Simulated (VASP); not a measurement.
Te2Pd, 3 atoms in the cell. The structure is trigonal, space group P-3m1 (No. 164). Conventional cell: a = 3.995 Å, b = 3.995 Å, c = 4.937 Å, α = 90.00°, β = 90.00°, γ = 120.00°. Around Te (site symmetry 3m) lie 3 Pd at 2.67 Å. Pd (site symmetry -3m) has 6 Te at 2.67 Å as nearest neighbours. 

| Item | Value |
| --- | --- |
| Program | VASP 6.6.1 |
| Task | relaxation of cell and atoms |
| Functional | PBEsol |
| Dispersion | D3(BJ) |
| Potentials or basis | VASP PAW PBE potentials, release 64 (Te, Pd) |
| Cutoff | 520 eV |
| k mesh | 18 × 18 × 12 |
| Occupations | gaussian, width 0.1 eV |
| Spin | no spin polarisation |
| Further INCAR settings | ALGO = Fast; EDIFF = 1e-07; IBRION = 2; EDIFFG = -0.002; NSW = 80; ISIF = 3 |

Potentials or basis: VASP PAW PBE potentials, release 64 (Te, Pd).

The run is started by

```bash
$ cat potpaw_PBE.64/Te/POTCAR potpaw_PBE.64/Pd/POTCAR > POTCAR
$ mpirun -np 1 vasp_std > vasp.out
```

Hardware: 1 thread of Intel(R) Xeon(R) Platinum 8488C (Sapphire Rapids) (shared host).

Problem. How long does it take, and how much memory?

Solution. Wall time 6.8 min on 1 thread of Intel(R) Xeon(R) Platinum 8488C (Sapphire Rapids), with other jobs on the host, peak memory 0.54 GiB. Counts: scf iterations 25, k points 394, ion steps 3.
